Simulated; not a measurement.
# KNbS2: which magnetic state does the SCF reach?, part 2 of 2

Aim: see which self-consistent states KNbS2 reaches from different starts at one fixed geometry, and which of them is lowest. KNbS2 is taken in the deposited crystal structure (space group P6_3/mmc), 8 atoms in the cell. Source: COD entry 1538425; the sample's temperature and pressure aren't taken into account.

DFT PBEsol+U, PAW, plane waves, scalar-relativistic; U − J = 3.6 eV on Nb d.

## (6) Parallel moments scaled by 0.1, plain SCF

Contents of input.yaml:

```yaml
crystal:
  lattice:
    - [3.34499785, 0.0, 0.0]
    - [-1.67249892, 2.89685311, 0.0]
    - [0.0, 0.0, 16.22]
  atoms:
    - { symbol: S, position: [0.33333333, 0.66666667, 0.153] }
    - { symbol: S, position: [0.66666667, 0.33333333, 0.653] }
    - { symbol: S, position: [0.33333333, 0.66666667, 0.347] }
    - { symbol: S, position: [0.66666667, 0.33333333, 0.847] }
    - { symbol: K, position: [0.0, 0.0, 0.0] }
    - { symbol: K, position: [0.0, 0.0, 0.5] }
    - { symbol: Nb, position: [0.0, 0.0, 0.25], spin: 0.1 }
    - { symbol: Nb, position: [0.0, 0.0, 0.75], spin: 0.1 }
magnetization:
  spin_polarized: true
hamiltonian:
  xc: pbesol
  pseudopotentials: { kind: paw }
  hubbard: { sites: [{ species: Nb, l: d, u_eff: 3.6 }] }
basis:
  ecutwfc: 420
kpoints:
  mp_grid: { grid: [7, 7, 2] }
scf:
  occupations: { method: fermi_dirac, width: 0.05 }
  lower_state_search: "off"
output:
  forces: true
  stress: true
```

The program printed (excerpt; [...] marks lines left out):

```text
[... 29 lines as in an earlier run ...]
Starting moments: Σ|m| = 0.2 μB on 2 of 8 sites
[... 2 lines as in an earlier run ...]
SCF iter   1: F=—  HF=-15575.878589 eV  |F-HF|=—  |Δ(HF+E_count)|=         —  Δρ=5.70e-2 (↑5.70e-2 ↓5.45e-2)  dr2=1.58e2  dr2_m=5.42e-3  M=0.071 μB ∫|m|=0.108 μB  β_m=0.30  ethr=3.10e-3  ⟨swp⟩=11.1  Hψ=7474  notcnv=0  defer=4
[...]
[... 1 line as in an earlier run ...]
[...]
spin-set hold released at iteration 7 (site moments contracting): the magnetisation degrees of freedom join the quasi-Newton model from the next iteration; the mixer history was flushed
[...]
SCF iter  16: F=-15563.978813 eV  HF=-15563.978813 eV  |F-HF|=5.64e-11  |Δ(HF+E_count)|=  7.91e-10  Δρ=4.06e-7 (↑4.06e-7 ↓3.44e-7)  dr2=1.40e-9  dr2_m=1.40e-11  M=-0.000 μB ∫|m|=0.000 μB  ethr=2.23e-11  ⟨swp⟩=1.9  Hψ=3448  notcnv=0
WARN: the starting moments were not kept: the SCF closed with an absolute magnetisation of 2.6e-5 μB, where they sum to 0.2 μB in size (2 sites). That is at most 0.1 of that sum. Measured as dr2_m measures the in/out step, that magnetisation stands 6.9e-11 eV from none, at or under the [...]
SCF converged after 16 iterations
Magnetization: -0.0000 μB (34.0000 up, 34.0000 down)
Absolute magnetization: 0.0000 μB (∫|ρ↑−ρ↓|, with the PAW one-centre terms)
Spin contamination: 0.0000 ħ² per cell (⟨S²⟩ above its minimum at these occupations)
[...]
Free energy (F): -15563.978813 eV
[...]
E sigma→0 (E₀):  -15563.978810 eV
Entropy (-TS):   -0.000005 eV (-0.001 meV/atom)
Fermi energy:    10.955190 eV
[... 33 lines left out: energy terms, forces, stress ...]
Occupation matrices written to <dir>
```

It took 13 s on 2 threads of an Arm CPU, shared host; peak memory 0.6 GiB.

Nothing new: the 16 iterations lead to the state found in step 2 (non-magnetic).

## (7) Moments ++ scaled by 0.5, plain SCF

input.yaml: that of step 6 with these lines changed.

```diff
@@ -12,4 +12,4 @@
     - { symbol: K, position: [0.0, 0.0, 0.5] }
-    - { symbol: Nb, position: [0.0, 0.0, 0.25], spin: 0.1 }
-    - { symbol: Nb, position: [0.0, 0.0, 0.75], spin: 0.1 }
+    - { symbol: Nb, position: [0.0, 0.0, 0.25], spin: 0.5 }
+    - { symbol: Nb, position: [0.0, 0.0, 0.75], spin: 0.5 }
 magnetization:
```

The program printed (excerpt; [...] marks lines left out):

```text
[... 29 lines as in an earlier run ...]
Starting moments: Σ|m| = 1 μB on 2 of 8 sites
[... 2 lines as in an earlier run ...]
SCF iter   1: F=—  HF=-15575.779645 eV  |F-HF|=—  |Δ(HF+E_count)|=         —  Δρ=6.22e-2 (↑6.22e-2 ↓4.96e-2)  dr2=1.55e2  dr2_m=1.35e-1  M=0.332 μB ∫|m|=0.520 μB  β_m=0.30  ethr=3.10e-3  ⟨swp⟩=11.2  Hψ=7478  notcnv=0  defer=3
[...]
[... 1 line as in an earlier run ...]
[...]
spin-set hold released at iteration 7 (site moments contracting): the magnetisation degrees of freedom join the quasi-Newton model from the next iteration; the mixer history was flushed
[...]
SCF iter  17: F=-15563.978813 eV  HF=-15563.978813 eV  |F-HF|=1.76e-10  |Δ(HF+E_count)|=   2.48e-9  Δρ=2.49e-7 (↑2.49e-7 ↓2.32e-7)  dr2=2.44e-10  dr2_m=6.27e-11  M=-0.000 μB ∫|m|=0.000 μB  ethr=2.49e-12  ⟨swp⟩=1.0  Hψ=3712  notcnv=0
WARN: the starting moments were not kept: the SCF closed with an absolute magnetisation of 5.8e-5 μB, where they sum to 1 μB in size (2 sites). That is at most 0.1 of that sum. Measured as dr2_m measures the in/out step, that magnetisation stands 4.2e-10 eV from none, at or under the [...]
SCF converged after 17 iterations
Magnetization: -0.0000 μB (34.0000 up, 34.0000 down)
Absolute magnetization: 0.0001 μB (∫|ρ↑−ρ↓|, with the PAW one-centre terms)
Spin contamination: 0.0000 ħ² per cell (⟨S²⟩ above its minimum at these occupations)
[...]
Free energy (F): -15563.978813 eV
[...]
E sigma→0 (E₀):  -15563.978810 eV
Entropy (-TS):   -0.000005 eV (-0.001 meV/atom)
Fermi energy:    10.955192 eV
[... 33 lines left out: energy terms, forces, stress ...]
Occupation matrices written to <dir>
```

Run time: 15 s. Hardware: 2 threads of an Arm CPU, shared host; peak memory 0.6 GiB.

The run ends in the same state as step 2 (non-magnetic); it took 17 iterations.

## (8) A moment on one site alone, plain SCF

input.yaml: that of step 7 with these lines changed.

```diff
@@ -12,4 +12,4 @@
     - { symbol: K, position: [0.0, 0.0, 0.5] }
-    - { symbol: Nb, position: [0.0, 0.0, 0.25], spin: 0.5 }
-    - { symbol: Nb, position: [0.0, 0.0, 0.75], spin: 0.5 }
+    - { symbol: Nb, position: [0.0, 0.0, 0.25] }
+    - { symbol: Nb, position: [0.0, 0.0, 0.75], spin: 1.0 }
 magnetization:
```

The program printed (excerpt; [...] marks lines left out):

```text
[... 16 lines as in an earlier run ...]
Magnetic group: BNS 187.209 (UNI 1439), of the structure as read, at distance tolerance 5.4e-5 Å
[... 12 lines as in an earlier run ...]
Starting moments: Σ|m| = 1 μB on 1 of 8 sites
[... 2 lines as in an earlier run ...]
SCF iter   1: F=—  HF=-15575.678582 eV  |F-HF|=—  |Δ(HF+E_count)|=         —  Δρ=6.24e-2 (↑6.24e-2 ↓5.03e-2)  dr2=1.53e2  dr2_m=2.65e-1  M=0.328 μB ∫|m|=0.546 μB  β_m=0.30  ethr=3.10e-3  ⟨swp⟩=11.7  Hψ=7543  notcnv=0  defer=6
[...]
[... 1 line as in an earlier run ...]
[...]
spin-set hold released at iteration 8 (site moments contracting): the magnetisation degrees of freedom join the quasi-Newton model from the next iteration; the mixer history was flushed
[...]
SCF iter  21: F=-15563.978813 eV  HF=-15563.978813 eV  |F-HF|=1.33e-10  |Δ(HF+E_count)|=   1.75e-9  Δρ=2.26e-7 (↑2.26e-7 ↓2.01e-7)  dr2=4.15e-10  dr2_m=5.14e-11  M=0.000 μB ∫|m|=0.000 μB  ethr=1.52e-12  ⟨swp⟩=1.0  Hψ=3893  notcnv=0
WARN: the starting moments were not kept: the SCF closed with an absolute magnetisation of 3.6e-5 μB, where they sum to 1 μB in size (1 site). That is at most 0.1 of that sum. Measured as dr2_m measures the in/out step, that magnetisation stands 3.1e-10 eV from none, at or under the [...]
SCF converged after 21 iterations
Magnetization: 0.0000 μB (34.0000 up, 34.0000 down)
Absolute magnetization: 0.0000 μB (∫|ρ↑−ρ↓|, with the PAW one-centre terms)
Spin contamination: 0.0000 ħ² per cell (⟨S²⟩ above its minimum at these occupations)
[...]
Free energy (F): -15563.978813 eV
[...]
E sigma→0 (E₀):  -15563.978810 eV
Entropy (-TS):   -0.000005 eV (-0.001 meV/atom)
Fermi energy:    10.955181 eV
[... 33 lines left out: energy terms, forces, stress ...]
Occupation matrices written to <dir>
```

It took 24 s on 2 threads of an Arm CPU, shared host; peak memory 0.55 GiB.

This is the state of step 2 again (non-magnetic), after 21 iterations.

## (9) Parallel moments, Broyden mixing, no switch to direct minimisation

input.yaml: that of step 8 with these lines changed.

```diff
@@ -12,3 +12,3 @@
     - { symbol: K, position: [0.0, 0.0, 0.5] }
-    - { symbol: Nb, position: [0.0, 0.0, 0.25] }
+    - { symbol: Nb, position: [0.0, 0.0, 0.25], spin: 1.0 }
     - { symbol: Nb, position: [0.0, 0.0, 0.75], spin: 1.0 }
@@ -27,2 +27,4 @@
   lower_state_search: "off"
+  algorithm: density_mixing
+  mixing: { algorithm: broyden, beta: 0.3 }
 output:
```

The program printed (excerpt; [...] marks lines left out):

```text
[... 29 lines as in an earlier run ...]
Starting moments: Σ|m| = 2 μB on 2 of 8 sites
[... 2 lines as in an earlier run ...]
SCF iter   1: F=—  HF=-15575.461035 eV  |F-HF|=—  |Δ(HF+E_count)|=         —  Δρ=6.90e-2 (↑6.90e-2 ↓4.43e-2)  dr2=1.50e2  dr2_m=5.57e-1  M=0.489 μB ∫|m|=0.908 μB  β_m=0.30  ethr=3.10e-3  ⟨swp⟩=10.8  Hψ=7343  notcnv=0  defer=5
[...]
[... 1 line as in an earlier run ...]
[...]
spin-set hold released at iteration 7 (site moments contracting): the magnetisation degrees of freedom join the quasi-Newton model from the next iteration; the mixer history was flushed
[...]
SCF iter  22: F=-15563.978813 eV  HF=-15563.978813 eV  |F-HF|=2.40e-10  |Δ(HF+E_count)|=   2.76e-9  Δρ=2.44e-7 (↑2.44e-7 ↓2.25e-7)  dr2=5.59e-11  dr2_m=6.62e-11  M=-0.000 μB ∫|m|=0.000 μB  ethr=1.02e-12  ⟨swp⟩=1.0  Hψ=3922  notcnv=0
WARN: the starting moments were not kept: the SCF closed with an absolute magnetisation of 5.4e-5 μB, where they sum to 2 μB in size (2 sites). That is at most 0.1 of that sum. Measured as dr2_m measures the in/out step, that magnetisation stands 3.9e-10 eV from none, at or under the [...]
this state was not tested for a lower state beside it, because the mixer in use, unlike msr1, does not test its closes by its own steps (another_mixer; see scf.mixing.algorithm and scf.lower_state_search)
SCF converged after 22 iterations
Magnetization: -0.0000 μB (34.0000 up, 34.0000 down)
Absolute magnetization: 0.0001 μB (∫|ρ↑−ρ↓|, with the PAW one-centre terms)
Spin contamination: 0.0000 ħ² per cell (⟨S²⟩ above its minimum at these occupations)
[...]
Free energy (F): -15563.978813 eV
[...]
E sigma→0 (E₀):  -15563.978810 eV
Entropy (-TS):   -0.000005 eV (-0.001 meV/atom)
Fermi energy:    10.955186 eV
[... 33 lines left out: energy terms, forces, stress ...]
Occupation matrices written to <dir>
```

Wall time 18 s (2 threads of an Arm CPU, shared host); peak memory 0.6 GiB.

This is the state of step 2 again (non-magnetic), after 22 iterations.

## (10) The runs side by side

```
step  iterations  state  moments of Nb7 Nb8 (μB)  total (μB)  gap (eV)  pressure (GPa)  above lowest (meV/atom)
   2          19      1                0.00 0.00        0.00      1.10             0.7                      0.0
   3          19      1                0.00 0.00        0.00      1.10             0.7                      0.0
   4          10      1                0.00 0.00        0.00      1.10             0.7                      0.0
   5          14      1                0.00 0.00        0.00      1.10             0.7                      0.0
   6          16      1                0.00 0.00        0.00      1.10             0.7                      0.0
   7          17      1                0.00 0.00        0.00      1.10             0.7                      0.0
   8          21      1                0.00 0.00        0.00      1.10             0.7                      0.0
   9          22      1                0.00 0.00        0.00      1.10             0.7                      0.0
```

States are numbered from the lowest. Starts by step: 2 parallel moments, plain SCF; 3 opposed moments +-, plain SCF; 4 no spin polarisation; 5 spin on, no moments given (the program may seed its own), plain SCF; 6 parallel moments scaled by 0.1, plain SCF; 7 moments ++ scaled by 0.5, plain SCF; 8 a moment on one site alone, plain SCF; 9 parallel moments, Broyden mixing, no switch to direct minimisation.

The 8 runs of this session took 2 min in all, from 5.1 s to 24 s each.

Decimal logarithm of the largest residual (eV) by iteration, counted through all cycles of a run (7 of the 8 runs):

| iteration | step 2 | step 3 | step 4 | step 5 | step 6 | step 7 | step 8 |
| --- | --- | --- | --- | --- | --- | --- | --- |
| 1 | 2.2 | 2.2 | 1.4 | 1.8 | 2.2 | 2.2 | 2.2 |
| 2 | 1.7 | 1.7 | 0.3 | 1.1 | 1.7 | 1.7 | 1.7 |
| 3 | 0.2 | 0.3 | -0.7 | 0.2 | 0.1 | 0.1 | 0.1 |
| 4 | 0.0 | 0.0 | -1.8 | 0.8 | -0.1 | -0.1 | -0.1 |
| 5 | -0.3 | -0.3 | -2.7 | -0.3 | -0.7 | -0.3 | -0.6 |
| 6 | -1.4 | -1.4 | -3.6 | -1.2 | -1.4 | -1.3 | -1.2 |
| 8 | -1.9 | -1.9 | -5.3 | -2.3 | -1.4 | -1.4 | -2.1 |
| 10 | -3.0 | -3.0 | -7.8 | -3.8 | -3.6 | -3.6 | -3.0 |
| 12 | -4.5 | -4.5 | - | -5.8 | -4.9 | -4.7 | -3.8 |
| 14 | -5.9 | -6.0 | - | -7.9 | -6.8 | -6.7 | -4.2 |
| 16 | -8.3 | -8.3 | - | - | -8.9 | -8.8 | -5.2 |
| 17 | -8.8 | -8.7 | - | - | - | -9.6 | -5.9 |
| 19 | -10.4 | -9.9 | - | - | - | - | -8.1 |
| 21 | - | - | - | - | - | - | -9.4 |

## (11) Outcome

What follows sums up all 2 parts.

| quantity | value |
| --- | --- |
| distinct states | 1 from 8 converged runs |
| lowest state from plain starts | non-magnetic |
| total moment | 0.00 μB per cell |
| gap on the k-mesh | 1.10 eV |
| pressure | 0.7 GPa |
| largest force | 0.104 eV/Å |

What this shows: The 8 converged runs end in 1 distinct state. Spin polarisation gains nothing here: every starting moment dies out. These are lowest states among those tried, not proven ground states.
